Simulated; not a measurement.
Crystal: MnAu.

```
Au Mn
1.0
     3.20776    0.00000    0.00000
     0.00000    3.20776    0.00000
     0.00000    0.00000    3.20776
Au Mn
1 1
Cartesian
  0.0000 0.0000 0.0000
  1.6039 1.6039 1.6039
```

The cell comes from a database or a generator and needn't be the stable form of this composition.

Alike in all runs: program unnamed; functional PBE; potentials or basis built-in PAW; cutoff 420 eV (not typed: the program's choice for these potentials); k mesh 7 × 7 × 7; occupations fermi-dirac, width 0.05 eV.

Problem. Only the start or the spin constraint differs. Which run ends lowest in energy?
A. collinear spin, ferromagnetic start of up to 5 μB; fixed moment 5
B. collinear spin, program default start; fixed moment 0
C. collinear spin, ferromagnetic start of up to 3 μB; fixed moment 3
D. collinear spin, ferromagnetic start of up to 1 μB; fixed moment 1
E. collinear spin, ferromagnetic start of up to 2 μB; fixed moment 2
F. collinear spin, ferromagnetic start of up to 4 μB; fixed moment 4

Solution. F.

| start | free energy over the lowest (meV/atom) | net moment (μB) | site or absolute moments (μB) | gap |
| --- | --- | --- | --- | --- |
| collinear spin, ferromagnetic start of up to 4 μB; fixed moment 4 | 0.0 | 4.00 | Au +0.08; Mn +3.85 | - |
| collinear spin, ferromagnetic start of up to 3 μB; fixed moment 3 | 212.3 | 3.00 | Au -0.05; Mn +3.13 | - |
| collinear spin, ferromagnetic start of up to 1 μB; fixed moment 1 | 714.2 | 1.00 | Au -0.06; Mn +1.10 | - |
| collinear spin, program default start; fixed moment 0 | 770.1 | 0.00 | - | - |
| collinear spin, ferromagnetic start of up to 8 μB; fixed moment 8 | 4668.8 | 8.00 | Au +1.45; Mn +5.12 | - |
| collinear spin, ferromagnetic start of up to 2 μB; fixed moment 2 | 514.4 | 2.00 | Au -0.07; Mn +2.15 | - |
| collinear spin, ferromagnetic start of up to 5 μB; fixed moment 5 | 186.8 | 5.00 | Au +0.29; Mn +4.33 | - |
| collinear spin, ferromagnetic start of up to 6 μB; fixed moment 6 | 980.7 | 6.00 | Au +0.61; Mn +4.66 | - |

All polarised runs hold their moment fixed, so the table maps the energy against it. A still lower state may exist.

Caveats: the total moment is fixed, so each spin has its own Fermi level.

Time and hardware: 8 timed runs behind this (PBE single point; inputs of 2 atoms) needed 1.3 to 2.4 s of wall time each (median 1.7 s), on 2 threads of Arm Neoverse V1. Launch command: `dft run input.yaml --threads 2 --pin off --max-ram 5632MiB --backend cpu --events-out ev --progress --plain --runs-dir out`. The hosts were shared, so the times are rough. The program was a development build.
